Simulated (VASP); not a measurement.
Ca2AsI under changes of volume

One of the cells (31.723 Å³/atom); the others are scaled copies at fixed shape and fractional positions:

```
I As Ca
1.0
     2.21306    1.27771    7.47921
    -2.21306    1.27771    7.47921
     0.00000   -2.55542    7.47921
I As Ca
1 1 2
Direct
  0.00000 0.00000 0.00000
  0.50000 0.50000 0.50000
  0.76870 0.76870 0.76870
  0.23130 0.23130 0.23130
```

| Quantity | Value |
| --- | --- |
| Program | VASP 6.6.1 |
| Functional | PBE |
| Potentials or basis | VASP PAW PBE potentials, release 64 (I, As, Ca_sv) |
| Cutoff | 520 eV |
| k mesh | 7 × 7 × 7 |
| Occupations | fermi-dirac, width 0.05 eV |
| Spin | no spin polarisation |

```csv
volume (Å³/atom),energy over the lowest point (meV/atom),pressure (GPa),gap on the mesh (eV),largest force (eV/Å)
29.235,?,?,?,?
29.857,9.85,2.1,1.54,0.163
30.479,3.47,1.2,1.57,0.084
31.723,0.00,-0.3,1.61,0.058
32.345,2.32,-0.9,1.63,0.121
32.967,6.99,-1.5,1.65,0.181
```

Question: What does the run at 29.235 Å³/atom give?

Answer: Energy over the lowest point 19.78 meV/atom; pressure 3.0 GPa; gap on the mesh 1.51 eV; largest force 0.248 eV/Å.

Worked out: A Birch-Murnaghan fit of order 3 (a polynomial in V^(-2/3)) to the other rows has its minimum at 31.47 Å³/atom with B0 = V·E''(V) = 35 GPa and B' = 4.2 at fixed shape and positions, which overstates the stiffness. It gives 19.78 meV/atom at 29.235 Å³/atom, against the run's 19.78, and -dE/dV = 3.0 GPa, against 3.0. A straight line through the other rows of the gap, of slope 1.09 eV per unit of ln V, extrapolates to 1.52 eV, against the run's 1.51.

Energies are extrapolated to zero smearing.

Caveats: spin-orbit coupling is left out, which moves the levels of the heavy elements; an odd mesh through Γ misses points on the zone boundary, where band edges often lie.

Cost: 6 timed runs behind this (PBE equation of state; inputs of 4 atoms) took 6.1 to 9.4 min of wall time each (median 6.9 min), on one MPI rank of Intel Xeon Platinum 8488C (Sapphire Rapids). Launch command: `mpirun -np 1 vasp_std > vasp.out`. The hosts were shared, so the times are rough.
